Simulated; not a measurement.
**Ir2P**

Computed with an electronic-structure code (plane waves, PAW, 420 eV cutoff): PBE with spin–orbit coupling, two-component spinors, Γ-centred 10×10×10 mesh, 0.05 eV Gaussian smearing; PAW files: the program's generated set soft_2.

```xyz
3
Lattice="0.0000 2.7935 2.7935 2.7935 0.0000 2.7935 2.7935 2.7935 0.0000" Properties=species:S:1:pos:R:3 pbc="T T T"
P     0.0000    0.0000    0.0000
Ir    1.3968    1.3968    1.3968
Ir    4.1903    4.1903    4.1903
```

The chain of runs began from a cell as deposited in COD, expanded in volume.

The cell is relaxed to zero pressure at this level.

Path: Γ–X–U | K–Γ–L–W–X, with Γ = (0.000, 0.000, 0.000), X = (0.500, 0.000, 0.500), U = (0.625, 0.250, 0.625), K = (0.375, 0.375, 0.750), L = (0.500, 0.500, 0.500), W = (0.500, 0.250, 0.750) in reciprocal vectors of the calculation's cell.

Question: Is it a metal or an insulator, and if it has a gap, where are the band edges on this path?

Answer: A metal: bands cross the Fermi level.

Bands as a text map, energy in eV from the Fermi level (dashes), each leg drawn with the same width:
```
  4.86 |       *              *      *    *          *                
  4.57 |  *                    *      *  *    *******                 
  4.29 |**                      *     ********                        
  4.00 |***   *                     ****************                  
  3.71 |  **                     * * *              *                 
  3.43 |** * *                    *   ***       ***                   
  3.14 |  * *                    ** **   *     *   * *                
  2.86 |   **                   *  **         *     * *               
  2.57 |                       *  **      *  *       * *              
  2.29 |    **                *  *                    * *             
  2.00 |     *          ****** **           *          * *******      
  1.71 |   ************* ******    *       *            **************
  1.43 |***    **********         * * ***  *                    ******
  1.14 | * ***                       **  **                           
  0.86 |  *   *                  *   *   *                            
  0.57 | **    *                     ** *** *                         
  0.29 |*      *                *   *  *   *                          
  0.00 |*--*----*******-------------*--*---*----------------------****
 -0.29 | *  ****       ***         *  * **  **                  **    
 -0.57 |  *     **        **** *   * *      *                ***      
 -0.86 |***      *****        *   * *******  *         ******      ***
 -1.14 |  **      ********      *** **    **  *      **        *******
 -1.43 |   **           ******** * **      ** *     * *********  *    
 -1.71 |    *             ******* **        ** *   * *  *********     
 -2.00 |    **         *******   * *        *** * *******     *****   
 -2.29 |      ** ******     ***** *          *********   ** **     ***
 -2.57 |       *************  *   *           *****      *************
 -2.86 |     *                 * *             **********             
        Γ         X         UK         Γ         L         W         X
```

With 39 valence electrons in the calculation's cell and no magnetic order, the Kramers pairs of bands, two electrons each, can't all be full or empty: band theory demands a metal. (Only strong correlation, outside this picture, could make a Mott insulator of it.)

The run behind this (3 atoms in its input, 3 SCF iterations) took 44 s (wall time) on 4 threads of Arm Neoverse V1, with a peak memory of 0.76 GiB. The command was `dft run input.yaml --threads 4 --pin off --max-ram 7168MiB --backend cpu --events-out ev --progress --plain --runs-dir out`. The host was shared with other jobs. The program was a development build.
